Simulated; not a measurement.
# A run on SnAu$_{5}$ that went wrong

Someone meant to compute SnAu$_{5}$ with r2SCAN, plane waves and PAW and wrote this input.

```yaml
crystal:
  lattice:
    - [2.5459997064, 1.4699336158, 4.77767]
    - [-2.5459997064, 1.4699336158, 4.77767]
    - [0.0, -2.9398672317, 4.77767]
  atoms:
    - { symbol: Sn, position: [0.0, 0.0, 0.0] }
    - { symbol: Au, position: [0.6693, 0.6693, 0.6693] }
    - { symbol: Au, position: [0.3307, 0.3307, 0.3307] }
    - { symbol: Au, position: [0.5, 0.17365, 0.82635] }
    - { symbol: Au, position: [0.82635, 0.5, 0.17365] }
    - { symbol: Au, position: [0.17365, 0.82635, 0.5] }
basis:
  ecutwfc: 500
kpoints:
  mp_grid: { grid: [12, 12, 12] }
hamiltonian:
  xc: r2scan
scf:
  occupations: { method: gaussian, width: 0.1 }
  max_iter: 12
  convergence: { dr2_threshold: "1e-19 eV" }
output:
  forces: true
  stress: true
  eigenvalues: true
```

Command:

```bash
dft run input.yaml --threads 1 --pin off --max-ram 2560MiB --backend cpu --events-out ev --progress --plain --runs-dir out
```

From the log (HF is the Harris–Foulkes energy, dr2 the density residual in eV):

```text
Pseudopotential: Sn, paw, valence charge 14, recommended cutoff 500 eV (meta_gga)
Pseudopotential: Au, paw, valence charge 19, recommended cutoff 500 eV (meta_gga)
Crystal: 6 atoms, lattice volume = 107.281 Å³
Basis set: ecut = 500 eV, 2711 PW (Γ), exchange–correlation on 180×180×180 points (64 copies of the dense FFT grid, shifted against one another)
Bands: 66, of which v1, the nominal top of the filled ones, is band 55 counted from 1 (54 counted from 0)
Symmetry: 6 space group operations
Space group: R32 (ITA 155), of the structure as read, at distance tolerance 4.8e-5 Å
k-points: 189 of 1728 (time reversal used)
PAW frozen core: Sn, regenerated for the run's functional (the file was generated under x = pbe(κ = 0.804, μ = 0.2195), c = pbe(β = 0.0667))
PAW frozen core: Au, regenerated for the run's functional (the file was generated under x = pbe(κ = 0.804, μ = 0.2195), c = pbe(β = 0.0667))
Initial density: superposition of atomic densities, corrected by the library's trained network
SCF iter   1: HF=-71856.218947 eV  Δρ=1.41e-2  dr2=2.50e-1  dr2_τ=2.11e-2
SCF iter   2: HF=-71856.182341 eV  Δρ=5.61e-3  dr2=4.07e-2  dr2_τ=5.60e-3
SCF iter   3: HF=-71856.181101 eV  Δρ=1.92e-3  dr2=3.97e-3  dr2_τ=1.50e-4
SCF iter   4: HF=-71856.182053 eV  Δρ=5.46e-4  dr2=2.39e-4  dr2_τ=1.46e-5
   ...
SCF iter  10: HF=-71856.182375 eV  Δρ=4.09e-7  dr2=2.47e-10  dr2_τ=9.86e-12
SCF iter  11: HF=-71856.182375 eV  Δρ=1.14e-7  dr2=1.84e-11  dr2_τ=2.26e-12
SCF iter  12: HF=-71856.182375 eV  Δρ=4.02e-8  dr2=2.76e-12  dr2_τ=2.10e-13
Error: did not converge after 12 iterations: dr2 = 2.76e-12 (threshold 1.00e-19), under the density mixer `msr1`, which `scf.mixing.algorithm: auto` chose by the deck's other keys (type `scf.mixing.algorithm: msr1` to keep it); raise `scf.max_iter`, which need not help a stalled SCF …
```

**Question.** Why did this happen?

**Answer.** The fault is an SCF threshold too tight for the iterations allowed. The residual can't fall so far within the iterations allowed. The cure is the default threshold.

Fix:

```diff
 scf:
-  max_iter: 12
-  convergence: { dr2_threshold: "1e-19 eV" }
```

With the mended input the run converges and gives a pressure of 4.03 GPa, a largest force of 0.107 eV/Å, no gap.

Time of the mended run: 9.6 min on 1 thread of AMD EPYC (Zen 3) (shared host), peak memory 1.5 GiB.